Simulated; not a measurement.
**MgPd: how the free axis answers a strain**

MgPd, Pm-3m, a = 3.186 Å. The structure is a Materials Project entry; whether it is the stable form wasn't checked. The program: PBE, PAW, 420 eV, Γ-centred 14×14×14 mesh on 2 atoms, Gaussian smearing 0.10 eV; no spin polarisation. Series: uniaxial strain along a, with b, c and atoms relaxed; x is the strain in per cent. y is the change of c in per cent of 3.186 Å.

```
x (%) y (%)
 -6.0      ?
 -4.0   2.03
 -2.0   0.98
  0.0   0.00
  2.0  -0.98
  4.0  -1.88
  6.0  -2.84
```

Q: Fit y = c1 x + c2 x² to the other rows, say what c1 measures, and predict the missing y.

A: Least squares on the rows shown. y = −0.4913 x + 0.003410 x². So −c1 = 0.491 is Poisson's ratio for this pair of axes. At x = -6.0 the fit asked for gives 3.07 %. The run gave 2.75 %, so the fit is 0.32 % too high, 5.7 % of the span of the series, against an rms of 0.02 % on the fitted rows. The row lies outside the fitted range. With a term in x³ added, a fit to the same known rows predicts 3.14 %, further off still.

Wall times with 2 atoms in the input, where recorded: PBE single point, 3.7 s; PBE cell relaxation (6 runs), 30 to 58 s each. They ran on one thread (processor not recorded). The times give a sense of scale, and aren't a controlled comparison. The program was a development build.
